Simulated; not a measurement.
# LiHS: excitons and shallow donors from band masses and screening

Theory: DFT PBEsol, scalar-relativistic, plane waves, PAW.

Plane waves to 420 eV, a k mesh through Γ of 4×6×6 on the computed 6-atom cell and Gaussian smearing (0.02 eV); no spin polarisation.

Relaxed cell: Ama2, a = 6.104 Å, b = 5.515 Å, c = 5.425 Å, α = 90.00°, β = 90.00°, γ = 90.00°, 6 atoms in the primitive cell. Whether it is the stable form of this composition wasn't checked.

The calculation gives a Kohn–Sham gap of 3.23 eV, an electron mass of 0.475 mₑ and a hole mass of 0.909 mₑ (harmonic means over x, y, z and over the bands degenerate at each edge), and ε∞ = 3.71 (independent particles, mean of the diagonal). Masses and screening differ among the axes, which the isotropic model averages.

Estimate the binding energy and radius of a Wannier–Mott exciton and of a shallow donor, and say whether the hydrogenic model can hold.

The reduced mass is μ = mₙmₕ/(mₙ + mₕ) = 0.312 mₑ, with mₙ and mₕ the band masses. With E_b = 13.606 eV × μ/ε² and a = 0.529 Å × ε/μ (μ in mₑ) the exciton has E_b = 309 meV and a = 6.3 Å. For a donor μ is the electron mass: 470 meV and 4.1 Å. The radius isn't large against the shortest lattice vector (3.87 Å), so the continuum picture is doubtful and the numbers are only a scale. In a polar crystal the ions screen too, so a state bound more weakly than an optical phonon feels the larger static constant, which lowers the energy and widens the orbit. The other way, the small Kohn–Sham gap and the missing local fields make ε∞ too large and the masses tend to be too light, which underbinds.

Cost: 4 runs of about 2.1 core-minutes in all, on Intel Xeon 6975P-C (Granite Rapids) (shared hosts).